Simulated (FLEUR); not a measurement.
Here is a FLEUR MaX-R8.1 (later development tree) calculation.

File inp.xml:

```xml
<?xml version="1.0" encoding="UTF-8" standalone="no"?>
<fleurInput fleurInputVersion="0.39">
   <comment>
      EuO                                                                                                 
   </comment>
   <calculationSetup>
      <cutoffs Kmax="4.1" Gmax="12.7" GmaxXC="12.7" numbands="0"/>
      <scfLoop itmax="60" minDistance="0.00001" maxIterBroyd="15" imix="Anderson" alpha="0.05" precondParam="0.0" spinf="2.0" sdNocoIR="T"/>
      <coreElectrons ctail="F" frcor="F" kcrel="0" coretail_lmax="0"/>
      <xcFunctional name="LibXC" relativisticCorrections="F">
         <LibXCName exchange="mgga_x_scan" correlation="mgga_c_scan"/>
         <AuxGGA exchange="117" correlation="130"/>
      </xcFunctional>
      <magnetism jspins="2"/>
      <soc l_soc="F" theta="0.0" phi="0.0" spav="F"/>
      <expertModes spex="0" secvar="F"/>
      <geometryOptimization l_f="F" forcealpha="1.0" forcemix="BFGS" epsdisp="0.00001" epsforce="0.00001"/>
      <ldaU l_linMix="F" mixParam="0.05" spinf="1.0"/>
   </calculationSetup>
   <cell>
      <bzIntegration valenceElectrons="23.0" mode="hist" fermiSmearingEnergy="0.00183747">
         <kPointListSelection listName="default-1"/>
         <!-- k-points included here -->
         <xi:include xmlns:xi="http://www.w3.org/2001/XInclude" href="kpts.xml"> </xi:include>
      </bzIntegration>
      <!-- symmetry operations included here -->
      <xi:include xmlns:xi="http://www.w3.org/2001/XInclude" href="sym.xml"> </xi:include>
      <bulkLattice scale="1.0">
         <bravaisMatrix>
            <row-1>    0.0000000000000000     4.8602811061649698     4.8602811061649698</row-1>
            <row-2>    4.8602811061649698     0.0000000000000000     4.8602811061649698</row-2>
            <row-3>    4.8602811061649698     4.8602811061649698     0.0000000000000000</row-3>
         </bravaisMatrix>
      </bulkLattice>
   </cell>
   <atomSpecies>
      <species name="Europium (7.000" element="Eu" atomicNumber="63">
         <mtSphere radius="2.66" gridPoints="879" logIncrement="0.015"/>
         <atomicCutoffs lmax="11" lnonsphr="8"/>
         <electronConfig flipSpins="F">
            <coreConfig>(1s1/2) (2s1/2) (2p1/2) (2p3/2) (3s1/2) (3p1/2) (3p3/2) (4s1/2) (3d3/2) (3d5/2) (4p1/2) (4p3/2) (4d3/2) (4d5/2)</coreConfig>
            <valenceConfig>(5s1/2) (5p1/2) (5p3/2) (6s1/2) (4f5/2) (4f7/2)</valenceConfig>
            <stateOccupation state="(4f5/2)" spinUp="3.0" spinDown="0.0"/>
            <stateOccupation state="(4f7/2)" spinUp="4.0" spinDown="0.0"/>
         </electronConfig>
         <energyParameters s="6" p="5" d="5" f="4"/>
         <lo type="SCLO" l="0" n="5" eDeriv="0"/>
         <lo type="HELO" l="1" n="6" eDeriv="0"/>
         <lo type="HELO" l="1" n="6" eDeriv="1"/>
         <lo type="SCLO" l="2" n="5" eDeriv="2"/>
         <lo type="SCLO" l="3" n="4" eDeriv="2"/>
      </species>
      <species name="Oxygen (O)" element="O" atomicNumber="8">
         <mtSphere radius="1.77" gridPoints="585" logIncrement="0.018"/>
         <atomicCutoffs lmax="8" lnonsphr="6"/>
         <electronConfig flipSpins="F">
            <coreConfig>(1s1/2)</coreConfig>
            <valenceConfig>(2s1/2) (2p1/2) (2p3/2)</valenceConfig>
            <stateOccupation state="(2p1/2)" spinUp="0.666667" spinDown="0.666667"/>
            <stateOccupation state="(2p3/2)" spinUp="1.333333" spinDown="1.333333"/>
         </electronConfig>
         <energyParameters s="2" p="2" d="3" f="4"/>
         <lo type="SCLO" l="0" n="2" eDeriv="2"/>
         <lo type="SCLO" l="1" n="2" eDeriv="2"/>
         <lo type="SCLO" l="2" n="3" eDeriv="2"/>
      </species>
   </atomSpecies>
   <atomGroups>
      <atomGroup species="Europium (7.000">
         <relPos label="                   1">.0000000000 .0000000000 .0000000000</relPos>
         <force calculate="T" relaxXYZ="TTT"/>
      </atomGroup>
      <atomGroup species="Oxygen (O)">
         <relPos label="                   2">1.000/2.000 1.000/2.000 1.000/2.000</relPos>
         <force calculate="T" relaxXYZ="TTT"/>
      </atomGroup>
   </atomGroups>
   <output dos="F" band="F" slice="F">
      <checks vchk="F" cdinf="F"/>
      <bandDOS minEnergy="-.5*Htr" maxEnergy="0.5*Htr" sigma="0.015" storeEVData="T"/>
      <vacuumDOS vacdos="F" integ="F" star="F" nstars="0" locx1="0.0" locy1="0.0" locx2="0.0" locy2="0.0" nstm="0" tworkf="0.0"/>
      <unfoldingBand unfoldBand="F" supercellX="1" supercellY="1" supercellZ="1"/>
      <plotting iplot="0" polar="F">
         <plot TwoD="T" vec1="  1.0  0.0  0.0" vec2="  0.0  1.0  0.0" vec3="  0.0  0.0  1.0" zero="  0.0  0.0  0.0" file="plot"/>
      </plotting>
      <chargeDensitySlicing numkpt="0" minEigenval="0.0" maxEigenval="0.0" nnne="0" pallst="F"/>
      <specialOutput eonly="F"/>
      <moessbauerParams electricFieldGradient="T" isomerShift="T" coreHyperfine="T" valenceHyperfine="T"/>
      <magneticCircularDichroism mcd="F" energyLo="-10.0" energyUp="0.0"/>
   </output>
  <!-- We include the file relax.xml here to enable relaxations (see documentation) -->
  <xi:include xmlns:xi="http://www.w3.org/2001/XInclude" href="relax.xml"> <xi:fallback/> </xi:include>
</fleurInput>
```

crystal.txt

```
EuO
&input cartesian=F /
0.0000000000  2.5719500000  2.5719500000
2.5719500000  0.0000000000  2.5719500000
2.5719500000  2.5719500000  0.0000000000
1.8897261246
1.0 1.0 1.0

2
63 0.0000000000  0.0000000000  0.0000000000 : 7.000
8 0.5000000000  0.5000000000  0.5000000000

&kpt div1=9 div2=9 div3=9 gamma=T /
```

The input inp.xml (bands):

```
<?xml version="1.0" encoding="UTF-8" standalone="no"?>
<fleurInput fleurInputVersion="0.39">
   <comment>
      EuO                                                                                                 
   </comment>
   <calculationSetup>
      <cutoffs Kmax="4.1" Gmax="12.7" GmaxXC="12.7" numbands="0"/>
      <scfLoop itmax="60" minDistance="0.00001" maxIterBroyd="15" imix="Anderson" alpha="0.05" precondParam="0.0" spinf="2.0" sdNocoIR="T"/>
      <coreElectrons ctail="F" frcor="F" kcrel="0" coretail_lmax="0"/>
      <xcFunctional name="LibXC" relativisticCorrections="F">
         <LibXCName exchange="mgga_x_scan" correlation="mgga_c_scan"/>
         <AuxGGA exchange="117" correlation="130"/>
      </xcFunctional>
      <magnetism jspins="2"/>
      <soc l_soc="F" theta="0.0" phi="0.0" spav="F"/>
      <expertModes spex="0" secvar="F"/>
      <geometryOptimization l_f="F" forcealpha="1.0" forcemix="BFGS" epsdisp="0.00001" epsforce="0.00001"/>
      <ldaU l_linMix="F" mixParam="0.05" spinf="1.0"/>
   </calculationSetup>
   <cell>
      <bzIntegration valenceElectrons="23.0" mode="hist" fermiSmearingEnergy="0.00183747">
         <kPointListSelection listName="path-1"/>
         <!-- k-points included here -->
         <xi:include xmlns:xi="http://www.w3.org/2001/XInclude" href="kpts.xml"> </xi:include>
      </bzIntegration>
      <!-- symmetry operations included here -->
      <xi:include xmlns:xi="http://www.w3.org/2001/XInclude" href="sym.xml"> </xi:include>
      <bulkLattice scale="1.0">
         <bravaisMatrix>
            <row-1>    0.0000000000000000     4.8602811061649698     4.8602811061649698</row-1>
            <row-2>    4.8602811061649698     0.0000000000000000     4.8602811061649698</row-2>
            <row-3>    4.8602811061649698     4.8602811061649698     0.0000000000000000</row-3>
         </bravaisMatrix>
      </bulkLattice>
   </cell>
   <atomSpecies>
      <species name="Europium (7.000" element="Eu" atomicNumber="63">
         <mtSphere radius="2.66" gridPoints="879" logIncrement="0.015"/>
         <atomicCutoffs lmax="11" lnonsphr="8"/>
         <electronConfig flipSpins="F">
            <coreConfig>(1s1/2) (2s1/2) (2p1/2) (2p3/2) (3s1/2) (3p1/2) (3p3/2) (4s1/2) (3d3/2) (3d5/2) (4p1/2) (4p3/2) (4d3/2) (4d5/2)</coreConfig>
            <valenceConfig>(5s1/2) (5p1/2) (5p3/2) (6s1/2) (4f5/2) (4f7/2)</valenceConfig>
            <stateOccupation state="(4f5/2)" spinUp="3.0" spinDown="0.0"/>
            <stateOccupation state="(4f7/2)" spinUp="4.0" spinDown="0.0"/>
         </electronConfig>
         <energyParameters s="6" p="5" d="5" f="4"/>
         <lo type="SCLO" l="0" n="5" eDeriv="0"/>
         <lo type="HELO" l="1" n="6" eDeriv="0"/>
         <lo type="HELO" l="1" n="6" eDeriv="1"/>
         <lo type="SCLO" l="2" n="5" eDeriv="2"/>
         <lo type="SCLO" l="3" n="4" eDeriv="2"/>
      </species>
      <species name="Oxygen (O)" element="O" atomicNumber="8">
         <mtSphere radius="1.77" gridPoints="585" logIncrement="0.018"/>
         <atomicCutoffs lmax="8" lnonsphr="6"/>
         <electronConfig flipSpins="F">
            <coreConfig>(1s1/2)</coreConfig>
            <valenceConfig>(2s1/2) (2p1/2) (2p3/2)</valenceConfig>
            <stateOccupation state="(2p1/2)" spinUp="0.666667" spinDown="0.666667"/>
            <stateOccupation state="(2p3/2)" spinUp="1.333333" spinDown="1.333333"/>
         </electronConfig>
         <energyParameters s="2" p="2" d="3" f="4"/>
         <lo type="SCLO" l="0" n="2" eDeriv="2"/>
         <lo type="SCLO" l="1" n="2" eDeriv="2"/>
         <lo type="SCLO" l="2" n="3" eDeriv="2"/>
      </species>
   </atomSpecies>
   <atomGroups>
      <atomGroup species="Europium (7.000">
         <relPos label="                   1">.0000000000 .0000000000 .0000000000</relPos>
         <force calculate="T" relaxXYZ="TTT"/>
      </atomGroup>
      <atomGroup species="Oxygen (O)">
         <relPos label="                   2">1.000/2.000 1.000/2.000 1.000/2.000</relPos>
         <force calculate="T" relaxXYZ="TTT"/>
      </atomGroup>
   </atomGroups>
   <output dos="F" band="T" slice="F">
      <checks vchk="F" cdinf="F"/>
      <bandDOS minEnergy="-.5*Htr" maxEnergy="0.5*Htr" sigma="0.015" storeEVData="T"/>
      <vacuumDOS vacdos="F" integ="F" star="F" nstars="0" locx1="0.0" locy1="0.0" locx2="0.0" locy2="0.0" nstm="0" tworkf="0.0"/>
      <unfoldingBand unfoldBand="F" supercellX="1" supercellY="1" supercellZ="1"/>
      <plotting iplot="0" polar="F">
         <plot TwoD="T" vec1="  1.0  0.0  0.0" vec2="  0.0  1.0  0.0" vec3="  0.0  0.0  1.0" zero="  0.0  0.0  0.0" file="plot"/>
      </plotting>
      <chargeDensitySlicing numkpt="0" minEigenval="0.0" maxEigenval="0.0" nnne="0" pallst="F"/>
      <specialOutput eonly="F"/>
      <moessbauerParams electricFieldGradient="T" isomerShift="T" coreHyperfine="T" valenceHyperfine="T"/>
      <magneticCircularDichroism mcd="F" energyLo="-10.0" energyUp="0.0"/>
   </output>
  <!-- We include the file relax.xml here to enable relaxations (see documentation) -->
  <xi:include xmlns:xi="http://www.w3.org/2001/XInclude" href="relax.xml"> <xi:fallback/> </xi:include>
</fleurInput>
```

Potentials or basis: all-electron, FLAPW.

Command:

```bash
$ inpgen -f crystal.txt -profile fastHighL
$ # inp.xml edited to the form shown
$ fleur_MPI
$ fleur_MPI   # second run, on inp.xml (bands)
```

(1) Predict the net moment.

(2) Estimate the site moments.

(3) What does it give for the band gap along the path?

## Answers

(1) 7.00 μB per cell.

(2) Eu +6.84; O -0.12 μB.

(3) none (metal or under the smearing width).

Caveat: the meta-GGA is that of a development version, with a GGA for the radial functions and cores and without core tails; spin-orbit coupling is left out, which moves the levels of the heavy elements; a cell with one magnetic atom can't hold antiferromagnetic order, which such compounds often take; without U or exact exchange the f levels are misplaced, which can close gaps and shift moments and volumes.

**Measured values to compare with.**

From a printed reference work, monograph, for a bulk crystal of EuO at 300 K: band gap 1.115 eV (optical).

Measured gap of EuO: 1.115 eV (optical; 300 K; a printed reference work, monograph). This calculation gives 0.00 eV (-1.11 eV). So large a miss can be the level of theory's own, or it may mean another phase, state or a wrong row. Spin-orbit coupling on Eu is left out. The value is that of SCAN, without temperature or zero-point motion. The run's magnetic order (collinear spin, ferromagnetic start) needn't be the measured crystal's.

Cost: the SCAN band structure behind this (2 atoms in its input) took 1.7 min of wall time on one thread of Arm Neoverse V2. Command: `inpgen -f crystal.txt -profile fastHighL; fleur_MPI; fleur_MPI (bands)`. The host was shared, so the time is rough.
